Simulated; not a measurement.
# What a change of settings does to a run on MnHg

The cell comes from COD entry 1522376, which wasn't checked; take it as a given geometry. The listed cell was then made from it by scaling, straining or moving an atom.

First run: DFT, PBE, all-electron LAPW, scalar-relativistic.

Command: `dft run input.yaml --threads 1 --pin off --max-ram 3072MiB --backend cpu --events-out ev --progress --plain --runs-dir out` The run took 2.7 min on 1 thread of Arm Neoverse V1 (shared host).

```yaml
crystal:
  lattice:
    - [3.281512862, 0.0, 0.0]
    - [0.0, 3.281512862, 0.0]
    - [0.0, 0.0, 3.281512862]
  atoms:
    - { symbol: Mn, position: [0.5, 0.5, 0.5], spin: 4.0 }
    - { symbol: Hg, position: [0.0, 0.0, 0.0] }
magnetization:
  spin_polarized: true
kpoints:
  mp_grid: { grid: [10, 10, 10] }
scf:
  occupations: { method: fermi_dirac, width: 0.05 }
hamiltonian:
  xc: pbe
  pseudopotentials: { kind: all_electron, lapw: { basis_error: 0.001 } }
output:
  forces: true
  stress: true
relax:
  f_tol: 0.005
  max_steps: 80
  cell: {}
```

Result: converged; relaxed volume 18.344 Å³/atom; moment 3.93 μB; 36 SCF iterations in all.

No spin–orbit coupling, which matters for the heavy atoms here.

The input is then changed:

```diff
@@ -10,7 +10,8 @@
   spin_polarized: true
 kpoints:
-  mp_grid: { grid: [10, 10, 10] }
+  mp_grid: { grid: [5, 5, 5] }
 scf:
   occupations: { method: fermi_dirac, width: 0.05 }
+  mixing: { preconditioner: ldos }
 hamiltonian:
   xc: pbe
@@ -23,3 +24,4 @@
   max_steps: 80
   cell: {}
+accuracy: low
```

(1) What does the second run give?

Results:

(1) It converged; energy at zero smearing -2.6 meV/atom from the first run; relaxed volume 18.550 Å³/atom; moment 4.05 μB; 36 SCF iterations in all.
